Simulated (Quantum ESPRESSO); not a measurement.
# Cu (Fm-3m) in Quantum ESPRESSO: further runs

The runs below take Cu through phonon dispersion, with PBE, PBEsol, LDA.

Everything below comes from runs of Quantum ESPRESSO 7.5. Logs are shortened: lines on timing, memory, paths and dates and some standing lists are left out, and cuts for length are marked.

### Step 1. Starting point

The structure is cubic, space group Fm-3m (No. 225). The conventional cell has a = 3.615 Å, b = 3.615 Å, c = 3.615 Å, α = 90.00°, β = 90.00°, γ = 90.00°. Cu (site symmetry m-3m) is surrounded by 12 Cu at 2.56 Å.

### Step 2. Phonon dispersion, PBE

File pw.in:

```
&CONTROL
  calculation = 'scf'
  prefix = 'pwscf'
  outdir = './tmp'
  pseudo_dir = './pseudo'
  tprnfor = .true.
  tstress = .true.
  disk_io = 'low'
/
&SYSTEM
  ibrav = 0
  A = 2.55619101
  nat = 1
  ntyp = 1
  ecutwfc = 56
  ecutrho = 448
  nbnd = 16
  occupations = 'smearing'
  smearing = 'mv'
  degauss = 0.01469973
/
&ELECTRONS
  conv_thr = 2d-10
  electron_maxstep = 120
  mixing_beta = 0.5
/
ATOMIC_SPECIES
Cu    63.5460 cu_pbe_v1.2.uspp.F.UPF
CELL_PARAMETERS alat
   0.0000000000    0.7071067823    0.7071067823
   0.7071067823    0.0000000000    0.7071067823
   0.7071067823    0.7071067823    0.0000000000
ATOMIC_POSITIONS alat
Cu     0.0000000000    0.0000000000    0.0000000000
K_POINTS automatic
14 14 14 0 0 0
```

File relax.in:

```
&CONTROL
  calculation = 'vc-relax'
  prefix = 'pwscf'
  outdir = './tmp'
  pseudo_dir = './pseudo'
  tprnfor = .true.
  tstress = .true.
  disk_io = 'low'
  nstep = 40
  forc_conv_thr = 0.0001
  etot_conv_thr = 1d-06
/
&SYSTEM
  ibrav = 0
  A = 2.55619101
  nat = 1
  ntyp = 1
  ecutwfc = 56
  ecutrho = 448
  nbnd = 16
  occupations = 'smearing'
  smearing = 'mv'
  degauss = 0.01469973
/
&ELECTRONS
  conv_thr = 2d-10
  electron_maxstep = 120
  mixing_beta = 0.5
/
&IONS
  ion_dynamics = 'bfgs'
/
&CELL
  cell_dynamics = 'bfgs'
  press = 0
  press_conv_thr = 0.2
/
ATOMIC_SPECIES
Cu    63.5460 cu_pbe_v1.2.uspp.F.UPF
CELL_PARAMETERS alat
   0.0000000000    0.7071067823    0.7071067823
   0.7071067823    0.0000000000    0.7071067823
   0.7071067823    0.7071067823    0.0000000000
ATOMIC_POSITIONS alat
Cu     0.0000000000    0.0000000000    0.0000000000
K_POINTS automatic
14 14 14 0 0 0
```

File scf2.in:

```
&CONTROL
  calculation = 'scf'
  prefix = 'pwscf'
  outdir = './tmp'
  pseudo_dir = './pseudo'
  tprnfor = .true.
  tstress = .true.
  disk_io = 'low'
/
&SYSTEM
  ibrav = 0
  A = 2.56557049
  nat = 1
  ntyp = 1
  ecutwfc = 56
  ecutrho = 448
  nbnd = 16
  occupations = 'smearing'
  smearing = 'mv'
  degauss = 0.01469973
/
&ELECTRONS
  conv_thr = 1d-13
  electron_maxstep = 120
  mixing_beta = 0.5
  startingpot = 'file'
  startingwfc = 'file'
/
ATOMIC_SPECIES
Cu    63.5460 cu_pbe_v1.2.uspp.F.UPF
CELL_PARAMETERS alat
   0.0000000000    0.7071067799    0.7071067799
   0.7071067799    0.0000000000    0.7071067799
   0.7071067799    0.7071067799    0.0000000000
ATOMIC_POSITIONS alat
Cu     0.0000000000    0.0000000000    0.0000000000
K_POINTS automatic
14 14 14 0 0 0
```

File ph.in:

```
phonon_bands of Cu
&INPUTPH
  prefix = 'pwscf'
  outdir = './tmp'
  tr2_ph = 1d-18
  fildyn = 'dyn'
  niter_ph = 90
  alpha_mix(1) = 0.4
  ldisp = .true.
  nq1 = 2
  nq2 = 2
  nq3 = 2
/
```

File q2r.in:

```
&INPUT
  fildyn = 'dyn'
  zasr = 'crystal'
  flfrc = 'fc'
/
```

File matdyn.in:

```
&INPUT
  asr = 'crystal'
  flfrc = 'fc'
  flfrq = 'freq'
  q_in_cryst_coord = .true.
  flvec = ' '
/
80
 0.0000000000  0.0000000000  0.0000000000
 0.0454545455  0.0000000000  0.0454545455
 0.0909090909  0.0000000000  0.0909090909
 0.1363636364  0.0000000000  0.1363636364
 0.1818181818  0.0000000000  0.1818181818
 0.2272727273  0.0000000000  0.2272727273
 0.2727272727  0.0000000000  0.2727272727
 0.3181818182  0.0000000000  0.3181818182
 0.3636363636  0.0000000000  0.3636363636
 0.4090909091  0.0000000000  0.4090909091
 0.4545454545  0.0000000000  0.4545454545
 0.5000000000  0.0000000000  0.5000000000
 0.5000000000  0.0500000000  0.5500000000
 0.5000000000  0.1000000000  0.6000000000
 0.5000000000  0.1500000000  0.6500000000
 0.5000000000  0.2000000000  0.7000000000
 0.5000000000  0.2500000000  0.7500000000
 0.4687500000  0.2812500000  0.7500000000
 0.4375000000  0.3125000000  0.7500000000
 0.4062500000  0.3437500000  0.7500000000
 0.3750000000  0.3750000000  0.7500000000
 0.3461538462  0.3461538462  0.6923076923
 0.3173076923  0.3173076923  0.6346153846
 0.2884615385  0.2884615385  0.5769230769
 0.2596153846  0.2596153846  0.5192307692
 0.2307692308  0.2307692308  0.4615384615
 0.2019230769  0.2019230769  0.4038461538
 0.1730769231  0.1730769231  0.3461538462
 0.1442307692  0.1442307692  0.2884615385
 0.1153846154  0.1153846154  0.2307692308
 0.0865384615  0.0865384615  0.1730769231
 0.0576923077  0.0576923077  0.1153846154
 0.0288461538  0.0288461538  0.0576923077
 0.0000000000  0.0000000000  0.0000000000
 0.0454545455  0.0454545455  0.0454545455
 0.0909090909  0.0909090909  0.0909090909
 0.1363636364  0.1363636364  0.1363636364
 0.1818181818  0.1818181818  0.1818181818
 0.2272727273  0.2272727273  0.2272727273
 0.2727272727  0.2727272727  0.2727272727
 0.3181818182  0.3181818182  0.3181818182
 0.3636363636  0.3636363636  0.3636363636
 0.4090909091  0.4090909091  0.4090909091
 0.4545454545  0.4545454545  0.4545454545
 0.5000000000  0.5000000000  0.5000000000
 0.5178571429  0.4642857143  0.5178571429
 0.5357142857  0.4285714286  0.5357142857
 0.5535714286  0.3928571429  0.5535714286
 0.5714285714  0.3571428571  0.5714285714
 0.5892857143  0.3214285714  0.5892857143
 0.6071428571  0.2857142857  0.6071428571
 0.6250000000  0.2500000000  0.6250000000
 0.5937500000  0.2500000000  0.6562500000
 0.5625000000  0.2500000000  0.6875000000
 0.5312500000  0.2500000000  0.7187500000
 0.5000000000  0.2500000000  0.7500000000
 0.5000000000  0.2750000000  0.7250000000
 0.5000000000  0.3000000000  0.7000000000
 0.5000000000  0.3250000000  0.6750000000
 0.5000000000  0.3500000000  0.6500000000
 0.5000000000  0.3750000000  0.6250000000
 0.5000000000  0.4000000000  0.6000000000
 0.5000000000  0.4250000000  0.5750000000
 0.5000000000  0.4500000000  0.5500000000
 0.5000000000  0.4750000000  0.5250000000
 0.5000000000  0.5000000000  0.5000000000
 0.4861111111  0.4861111111  0.5277777778
 0.4722222222  0.4722222222  0.5555555556
 0.4583333333  0.4583333333  0.5833333333
 0.4444444444  0.4444444444  0.6111111111
 0.4305555556  0.4305555556  0.6388888889
 0.4166666667  0.4166666667  0.6666666667
 0.4027777778  0.4027777778  0.6944444444
 0.3888888889  0.3888888889  0.7222222222
 0.3750000000  0.3750000000  0.7500000000
 0.6250000000  0.2500000000  0.6250000000
 0.5937500000  0.1875000000  0.5937500000
 0.5625000000  0.1250000000  0.5625000000
 0.5312500000  0.0625000000  0.5312500000
 0.5000000000  0.0000000000  0.5000000000
```

File matdyn_dos.in:

```
&INPUT
  asr = 'crystal'
  flfrc = 'fc'
  dos = .true.
  fldos = 'phdos'
  nk1 = 21
  nk2 = 21
  nk3 = 21
  deltaE = 1
  flvec = ' '
  flfrq = ' '
/
```

File matdyn_mesh.in:

```
&INPUT
  asr = 'crystal'
  flfrc = 'fc'
  flfrq = 'mesh'
  q_in_cryst_coord = .true.
  flvec = ' '
/
1000
 0.05000000  0.05000000  0.05000000
 0.05000000  0.05000000  0.15000000
 0.05000000  0.05000000  0.25000000
[... 997 further points of the even 10 x 10 x 10 mesh, shifted by half a step ...]
```

Potentials or basis: GBRV 1.5 PBE.

The run is started by

```sh
$ OMP_NUM_THREADS=1 pw.x -in pw.in > pw.out
$ OMP_NUM_THREADS=1 pw.x -in relax.in > relax.out
$ OMP_NUM_THREADS=1 pw.x -in scf2.in > scf2.out
$ OMP_NUM_THREADS=1 ph.x -in ph.in > ph.out
$ OMP_NUM_THREADS=1 q2r.x -in q2r.in > q2r.out
$ OMP_NUM_THREADS=1 matdyn.x -in matdyn.in > matdyn.out
$ OMP_NUM_THREADS=1 matdyn.x -in matdyn_dos.in > matdyn_dos.out
$ OMP_NUM_THREADS=1 matdyn.x -in matdyn_mesh.in > matdyn_mesh.out
```

pw.out:

```text
This program is part of the open-source Quantum ESPRESSO suite
     for quantum simulation of materials; please cite
[... 9 lines left out ...]
     --------------------
     sticks:   dense  smooth     PW     G-vecs:    dense   smooth      PW
     Sum         721     361    121                12675     4573     893

     Using Slab Decomposition

     bravais-lattice index     =            0
     lattice parameter (alat)  =       4.8305  a.u.
     unit-cell volume          =      79.7006 (a.u.)^3
     number of atoms/cell      =            1
     number of atomic types    =            1
     number of electrons       =        19.00
     number of Kohn-Sham states=           16
     kinetic-energy cutoff     =      56.0000  Ry
     charge density cutoff     =     448.0000  Ry
     scf convergence threshold =      2.0E-10
     mixing beta               =       0.5000
     number of iterations used =            8  plain     mixing
     Exchange-correlation= SLA  PW   PBE  PBE
                           (   1   4   3   4   0   0   0)

     celldm(1)=   4.830501  celldm(2)=   0.000000  celldm(3)=   0.000000
     celldm(4)=   0.000000  celldm(5)=   0.000000  celldm(6)=   0.000000

     crystal axes: (cart. coord. in units of alat)
               a(1) = (   0.000000   0.707107   0.707107 )
               a(2) = (   0.707107   0.000000   0.707107 )
               a(3) = (   0.707107   0.707107   0.000000 )

     reciprocal axes: (cart. coord. in units 2 pi/alat)
               b(1) = ( -0.707107  0.707107  0.707107 )
               b(2) = (  0.707107 -0.707107  0.707107 )
               b(3) = (  0.707107  0.707107 -0.707107 )

     PseudoPot. # 1 for Cu read from file:
     cu_pbe_v1.2.uspp.F.UPF
     Pseudo is Ultrasoft + core correction, Zval = 19.0
     Generated by new atomic code, or converted to UPF format
     Using radial grid of  867 points,  6 beta functions with:
                l(1) =   0
                l(2) =   0
                l(3) =   1
                l(4) =   1
                l(5) =   2
                l(6) =   2
     Q(r) pseudized with  8 coefficients,  rinner =    1.150   1.150   1.150
                                                       1.150   1.150

     atomic species   valence    mass     pseudopotential
     Cu               19.00    63.54600     Cu( 1.00)

     48 Sym. Ops., with inversion, found

   Cartesian axes

     site n.     atom                  positions (alat units)
         1        Cu     tau(   1) = (   0.0000000   0.0000000   0.0000000  )

     number of k points=   104  Marzari-Vanderbilt smearing, width (Ry)=  0.0147

     Number of k-points >= 100: set verbosity='high' to print them.

     Dense  grid:    12675 G-vectors     FFT dimensions: (  36,  36,  36)

     Smooth grid:     4573 G-vectors     FFT dimensions: (  24,  24,  24)

     Check: negative core charge=   -0.000002

     Initial potential from superposition of free atoms

     starting charge      18.0000, renormalised to      19.0000
     Starting wfcs are   13 randomized atomic wfcs +    3 random wfcs

     Self-consistent Calculation

     iteration #  1     ecut=    56.00 Ry     beta= 0.50
     Davidson diagonalization with overlap
     ethr =  1.00E-02,  avg # of iterations =  6.0

     total energy              =    -401.12920374 Ry
     estimated scf accuracy    <       5.30074618 Ry

     iteration #  2     ecut=    56.00 Ry     beta= 0.50
     Davidson diagonalization with overlap
     ethr =  1.00E-02,  avg # of iterations =  3.0

     total energy              =    -403.22966410 Ry
     estimated scf accuracy    <       5.70224728 Ry

     iteration #  3     ecut=    56.00 Ry     beta= 0.50
     Davidson diagonalization with overlap
     ethr =  1.00E-02,  avg # of iterations =  2.0

     total energy              =    -403.79859621 Ry
     estimated scf accuracy    <       0.28949468 Ry

     iteration #  4     ecut=    56.00 Ry     beta= 0.50
     Davidson diagonalization with overlap
     ethr =  1.52E-03,  avg # of iterations =  1.3

     total energy              =    -403.81427308 Ry
     estimated scf accuracy    <       0.11368562 Ry

     iteration #  5     ecut=    56.00 Ry     beta= 0.50
     Davidson diagonalization with overlap
     ethr =  5.98E-04,  avg # of iterations =  1.1

     total energy              =    -403.75542554 Ry
     estimated scf accuracy    <       0.16731448 Ry

     iteration #  6     ecut=    56.00 Ry     beta= 0.50
     Davidson diagonalization with overlap
     ethr =  5.98E-04,  avg # of iterations =  2.0

     total energy              =    -403.78513530 Ry
     estimated scf accuracy    <       0.00180757 Ry

     iteration #  7     ecut=    56.00 Ry     beta= 0.50
     Davidson diagonalization with overlap
     ethr =  9.51E-06,  avg # of iterations =  2.9

     total energy              =    -403.78371201 Ry
     estimated scf accuracy    <       0.00417726 Ry

     iteration #  8     ecut=    56.00 Ry     beta= 0.50
     Davidson diagonalization with overlap
     ethr =  9.51E-06,  avg # of iterations =  2.1

     total energy              =    -403.78479359 Ry
     estimated scf accuracy    <       0.00068881 Ry

     iteration #  9     ecut=    56.00 Ry     beta= 0.50
     Davidson diagonalization with overlap
     ethr =  3.63E-06,  avg # of iterations =  1.2

     total energy              =    -403.78470315 Ry
     estimated scf accuracy    <       0.00037541 Ry

     iteration # 10     ecut=    56.00 Ry     beta= 0.50
     Davidson diagonalization with overlap
     ethr =  1.98E-06,  avg # of iterations =  1.1

     total energy              =    -403.78473219 Ry
     estimated scf accuracy    <       0.00001712 Ry

     iteration # 11     ecut=    56.00 Ry     beta= 0.50
     Davidson diagonalization with overlap
     ethr =  9.01E-08,  avg # of iterations =  1.3

     total energy              =    -403.78473358 Ry
     estimated scf accuracy    <       0.00000958 Ry

     iteration # 12     ecut=    56.00 Ry     beta= 0.50
     Davidson diagonalization with overlap
     ethr =  5.04E-08,  avg # of iterations =  1.0

     total energy              =    -403.78472799 Ry
     estimated scf accuracy    <       0.00001559 Ry

     iteration # 13     ecut=    56.00 Ry     beta= 0.50
     Davidson diagonalization with overlap
     ethr =  5.04E-08,  avg # of iterations =  2.1

     total energy              =    -403.78473113 Ry
     estimated scf accuracy    <       0.00000057 Ry

     iteration # 14     ecut=    56.00 Ry     beta= 0.50
     Davidson diagonalization with overlap
     ethr =  2.99E-09,  avg # of iterations =  1.0

     total energy              =    -403.78473123 Ry
     estimated scf accuracy    <          1.9E-09 Ry

     iteration # 15     ecut=    56.00 Ry     beta= 0.50
     Davidson diagonalization with overlap
     ethr =  1.02E-11,  avg # of iterations =  3.7

     total energy              =    -403.78473123 Ry
     estimated scf accuracy    <       0.00000003 Ry

     iteration # 16     ecut=    56.00 Ry     beta= 0.50
     Davidson diagonalization with overlap
     ethr =  1.02E-11,  avg # of iterations =  2.1

     total energy              =    -403.78473123 Ry
     estimated scf accuracy    <          9.8E-10 Ry

     iteration # 17     ecut=    56.00 Ry     beta= 0.50
     Davidson diagonalization with overlap
     ethr =  5.15E-12,  avg # of iterations =  2.0

     total energy              =    -403.78473123 Ry
     estimated scf accuracy    <          3.4E-10 Ry

     iteration # 18     ecut=    56.00 Ry     beta= 0.50
     Davidson diagonalization with overlap
     ethr =  1.81E-12,  avg # of iterations =  1.0

     End of self-consistent calculation

     Number of k-points >= 100: set verbosity='high' to print the bands.

     the Fermi energy is    16.0238 ev

!    total energy              =    -403.78473123 Ry
     estimated scf accuracy    <          2.9E-11 Ry
     smearing contrib. (-TS)   =       0.00015611 Ry
     internal energy E=F+TS    =    -403.78488735 Ry

     The total energy is F=E-TS. E is the sum of the following terms:
     one-electron contribution =    -268.34243175 Ry
     hartree contribution      =     145.65829226 Ry
     xc contribution           =     -38.81587000 Ry
     ewald contribution        =    -242.28487785 Ry

     convergence has been achieved in  18 iterations

     Forces acting on atoms (cartesian axes, Ry/au):

     atom    1 type  1   force =     0.00000000    0.00000000    0.00000000

     Total force =     0.000000     Total SCF correction =     0.000000

     Computing stress (Cartesian axis) and pressure

          total   stress  (Ry/bohr**3)                   (kbar)     P=       17.11
   0.00011632   0.00000000  -0.00000000           17.11        0.00       -0.00
   0.00000000   0.00011632   0.00000000            0.00       17.11        0.00
  -0.00000000   0.00000000   0.00011632           -0.00        0.00       17.11

=------------------------------------------------------------------------------=
   JOB DONE.
=------------------------------------------------------------------------------=
```

Wall time 17 min (1 thread of Arm Neoverse V1, shared host); peak memory 0.09 GiB.

What came out:

| Quantity | Value |
| --- | --- |
| Free energy | -5493.7723 eV |
| Relaxed volume | 11.94 Å³/atom |
| Relaxed cell | a = 2.566 Å, b = 2.566 Å, c = 2.566 Å, α = 60.00°, β = 60.00°, γ = 60.00° |
| Space group after relaxing (to 0.05 Å) | Fm-3m (No. 225) |
| Pressure after relaxing | 0.1 GPa |
| Band gap on the k mesh | none (metal or under the smearing width) |
| Highest phonon frequency | 246 cm⁻¹ |
| Zero-point energy | 0.030 eV/atom |

The path:
| step | energy change (eV) | largest force (eV/Å) | pressure (GPa) | volume (Å³) |
| --- | --- | --- | --- | --- |
| 1 | 0.0000 | 0.0000 | 1.71 | 11.81 |
| 2 | -0.0007 | 0.0000 | 0.29 | 11.91 |
| 3 | -0.0007 | 0.0000 | 0.08 | 11.93 |
| 4 | -0.0007 | 0.0000 | -0.03 | 11.94 |
| 5 | -0.0007 | 0.0000 | -0.01 | 11.94 |

Final structure:
```cif
data_structure
_symmetry_space_group_name_H-M 'P 1'
_symmetry_Int_Tables_number 1
_cell_length_a 2.5656
_cell_length_b 2.5656
_cell_length_c 2.5656
_cell_angle_alpha 60.000
_cell_angle_beta 60.000
_cell_angle_gamma 60.000
_cell_volume 11.94
loop_
_atom_site_label
_atom_site_type_symbol
_atom_site_fract_x
_atom_site_fract_y
_atom_site_fract_z
_atom_site_occupancy
Cu1 Cu 0.00000 0.00000 0.00000 1
```

Phonon frequencies in cm⁻¹ (negative: imaginary):
```csv
q point,frequencies
"(0.000, 0.000, 0.000)",0 0 0
"(0.318, 0.000, 0.318)",142 142 203
"(0.500, 0.150, 0.650)",169 186 228
"(0.346, 0.346, 0.692)",147 207 213
"(0.144, 0.144, 0.288)",70 105 156
"(0.091, 0.091, 0.091)",33 33 69
"(0.409, 0.409, 0.409)",111 111 236
"(0.589, 0.321, 0.589)",143 186 226
"(0.500, 0.275, 0.725)",167 206 210
"(0.500, 0.450, 0.550)",120 128 244
"(0.431, 0.431, 0.639)",134 167 233
"(0.562, 0.125, 0.562)",165 178 236
```

Phonon frequencies at the corners of the path (cm⁻¹, interpolated; i marks imaginary ones):
```csv
point,frequencies
Γ,0 0 0
X,168 168 241
W,169 208 208
K,154 199 223
L,116 116 246
U,154 199 223
```

Phonon states per cell in windows of 20 cm⁻¹ (negative: imaginary):
```
from (cm⁻¹)  total
          0   0.00
         20   0.01
         40   0.03
         60   0.07
         80   0.14
        100   0.28
        120   0.45
        140   0.49
        160   0.40
        180   0.30
        200   0.30
        220   0.50
        240   0.03
```

Harmonic thermodynamics per atom at this volume (zero-point energy 30.4 meV, Debye temperature from the second moment 316 K):
```
 T (K)  free energy (meV)  entropy (k_B)  heat capacity Cv (k_B)
    50               30.1           0.29                    0.75
   100               26.9           1.22                    1.93
   200                9.0           2.84                    2.66
298.15              -20.0           3.94                    2.84
   500             -102.6           5.44                    2.94
   800             -262.7           6.83                    2.98
```

Caveat: the q mesh is small, so phonon branches between its points and thermal values are rough.

(Continued in part 2 of 3.)
